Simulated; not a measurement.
# LiBr: convergence with basis error

The system is LiBr.

```
Br Li
1.0
     0.00000    2.75065    2.75065
     2.75065    0.00000    2.75065
     2.75065    2.75065    0.00000
Br Li
1 1
Direct
  0.48086 0.51112 0.50882
  0.01860 0.99315 0.99891
```

The cell isn't the ideal one: atoms moved at random, drawn with an rms of 0.05 Å.

```yaml
Program: an electronic-structure code
Task: convergence study
Functional: PBE
Potentials_or_basis: all-electron LAPW, scalar-relativistic
Cutoff: 87 eV (chosen from the basis error)
Basis_error_allowed: 0.03 eV/atom
k_mesh: 5 × 5 × 5
Occupations: fermi-dirac, width 0.05 eV
Spin: no spin polarisation
```

These are the settings of the first run; the series varies basis error, with any setting tied to it.

Hardware: 1 thread of Arm Neoverse V1, with other jobs on the host.

| basis error | energy less the tightest run, at zero smearing (meV/atom) | pressure (GPa) | gap on the mesh (eV) | SCF cycles | CPU time (s) | peak memory (GiB) |
| --- | --- | --- | --- | --- | --- | --- |
| 0.03 eV/atom | 9.35 | 0.36 | 4.932 | 6 | 4 | 0.2 |
| 0.01 eV/atom | 2.80 | 0.31 | 4.929 | 6 | 4.8 | 0.21 |
| 0.003 eV/atom | 0.87 | 0.29 | 4.928 | 6 | 6.2 | 0.23 |
| 0.001 eV/atom | 0.25 | 0.28 | 4.928 | 6 | 8.9 | 0.24 |
| 0.0003 eV/atom | 0.06 | 0.28 | 4.927 | 6 | 11 | 0.27 |
| 0.0001 eV/atom | 0.00 | 0.28 | 4.927 | 6 | 13 | 0.29 |

Against the tightest run, the energy stays within 1 meV/atom from 0.003 eV/atom on; the pressure stays within 0.1 GPa from 0.03 eV/atom on; the gap on the mesh stays within 0.01 eV from 0.03 eV/atom on. The tightest run that finished is the yardstick and may itself not be fully converged.

The runs don't all hold the same shells in valence.
